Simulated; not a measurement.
Geometry optimisation: input, command and trajectory.

```yaml
crystal:
  lattice:
    - [3.9012871055, 0.0, 0.0]
    - [-1.9506435527, 3.3786137408, 0.0]
    - [0.0, 0.0, 4.8130974934]
  atoms:
    - { symbol: Al, position: [0.3333333333, 0.6666666667, 0.1912036224] }
    - { symbol: Al, position: [0.6666666667, 0.3333333333, 0.8087963776] }
    - { symbol: Ni, position: [0.3333333333, 0.6666666667, 0.6875586054] }
    - { symbol: Ni, position: [0.6666666667, 0.3333333333, 0.3124413946] }
    - { symbol: Ni, position: [0.0, 0.0, 0.5] }
    - { symbol: Ni, position: [0.0, 0.0, 0.0] }
basis:
  ecutwfc: 420
kpoints:
  mp_grid: { grid: [12, 12, 8] }
hamiltonian:
  xc: pbe
scf:
  occupations: { method: gaussian, width: 0.1 }
output:
  forces: true
  stress: true
  eigenvalues: true
relax:
  adjacent_minimum: "off"
  f_tol: 0.01
  max_steps: 30
  cell: { stress_tol: 0.1, fix: [volume] }
```

```bash
dft run input.yaml --threads 1 --pin off --max-ram 2560MiB --backend cpu --events-out ev --progress --plain --runs-dir out
```

These are results of an electronic-structure code, DFT PBE, scalar-relativistic, plane waves, PAW, not measurements.

The volume is held at 0.91 times that of the relaxed cell.

Of 4 frames 3 are shown, positions in Å and forces in eV/Å; the SCF threshold varies from step to step. Steps run on the plane waves of an earlier cell, with a Pulay correction in the pressure. The basis is chosen afresh for the last frame, the zero of the energies, and at times for earlier ones too; energy and pressure step there, also at an unchanged geometry. Spin polarisation was left out; whether the Ni atoms would carry moments isn't shown by this run.

```xyz
6
Lattice="3.9013 0.0000 0.0000 -1.9506 3.3786 0.0000 0.0000 0.0000 4.8131" Properties=species:S:1:pos:R:3:forces:R:3 pbc="T T T" step=1 free_energy_over_end_meV_per_atom=0.02 pressure_GPa=19.99
Al    0.0000    2.2524    0.9203    0.0000    0.0000   -0.0235
Al    1.9506    1.1262    3.8928    0.0000    0.0000    0.0235
Ni    0.0000    2.2524    3.3093    0.0000    0.0000   -0.0023
Ni    1.9506    1.1262    1.5038    0.0000    0.0000    0.0023
Ni    0.0000    0.0000    2.4065    0.0000    0.0000    0.0000
Ni    0.0000    0.0000    0.0000    0.0000    0.0000    0.0000
6
Lattice="3.9016 0.0000 0.0000 -1.9508 3.3788 0.0000 0.0000 0.0000 4.8124" Properties=species:S:1:pos:R:3:forces:R:3 pbc="T T T" step=2 free_energy_over_end_meV_per_atom=0.01 pressure_GPa=19.99
Al    0.0000    2.2526    0.9193    0.0000    0.0000   -0.0163
Al    1.9508    1.1263    3.8931    0.0000    0.0000    0.0163
Ni    0.0000    2.2526    3.3085    0.0000    0.0000   -0.0049
Ni    1.9508    1.1263    1.5040    0.0000    0.0000    0.0049
Ni    0.0000    0.0000    2.4062    0.0000    0.0000    0.0000
Ni    0.0000    0.0000    0.0000    0.0000    0.0000    0.0000
6
Lattice="3.9020 0.0000 0.0000 -1.9510 3.3792 0.0000 0.0000 0.0000 4.8113" Properties=species:S:1:pos:R:3:forces:R:3 pbc="T T T" step=4 free_energy_over_end_meV_per_atom=0.00 pressure_GPa=19.98
Al    0.0000    2.2528    0.9163    0.0000    0.0000    0.0011
Al    1.9510    1.1264    3.8950    0.0000    0.0000   -0.0011
Ni    0.0000    2.2528    3.3057    0.0000    0.0000   -0.0045
Ni    1.9510    1.1264    1.5057    0.0000    0.0000    0.0045
Ni    0.0000    0.0000    2.4057    0.0000    0.0000    0.0000
Ni    0.0000    0.0000    0.0000    0.0000    0.0000    0.0000
```

The run took 66 s on 1 thread of AMD EPYC 7R43 64-Core Processor (Zen 3), with other jobs on the host, peak memory 0.61 GiB.